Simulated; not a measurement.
## Notes on YBi2IO4

```
Bi Y I O
1.0
     3.87082    0.00000    0.00000
     0.00000    3.87082    0.00000
     0.00000    0.00000    9.48613
Bi Y I O
2 1 1 4
Cartesian
  1.9354 1.9354 7.0330
  1.9354 1.9354 2.4531
  0.0000 0.0000 0.0000
  0.0000 0.0000 4.7431
  1.9354 0.0000 8.1391
  0.0000 1.9354 8.1391
  1.9354 0.0000 1.3470
  0.0000 1.9354 1.3470
```

The numbers come from plane-wave PAW DFT: PBE, no spin polarisation, 420 eV, 7×7×3 Γ-centred k points, fermi-dirac occupations (width 0.0797 eV). Nothing was relaxed.

Question: Is there a gap, and of what kind?

Answer: The gap is 1.58 eV, indirect (the least direct gap found is 2.04 eV). A semilocal functional usually gives too small a gap.

Question: What is the formation energy?

Answer: -1.89 eV an atom against the elements' usual phases (free molecules for gases, crystals otherwise, with no correction for O₂ or N₂), so it is bound against them; other compounds may still compete. Relaxing would lower it.

Question: What is the character of the valence top and the conduction bottom?

Answer: Within 0.7 eV of the edges, the states project mainly on I p (48 %) and O p (38 %) below the gap and on Bi p (72 %) above it.

Question: Which atom feels the largest force, and which way?

Answer: The largest is on Bi2 (and as large on other atoms): 0.38 eV/Å, components (0.00, 0.00, 0.38). It makes 120° with the line to a nearest neighbour, O7 at 2.23 Å.

Question: What do density and ELF say about some of the short contacts?

Answer: Bi–O at 2.23 Å: least valence density 0.56 e/Å³ and ELF 0.25 there. Y–O at 2.36 Å: least valence density 0.35 e/Å³ and ELF 0.15 there. I–Bi at 3.57 Å: least valence density 0.11 e/Å³ and ELF 0.14 there, a closed-shell (ionic or weak) contact. These are pseudo-fields; inside the PAW spheres they differ from the all-electron ones.

Origin: a database entry at a rescaled volume. Caveats: no spin-orbit coupling, which can shift this gap by tenths of an eV.

Cost: the run behind this (8 atoms in its input) took 43 s (wall time) on one thread (processor not recorded). The program was a development build.
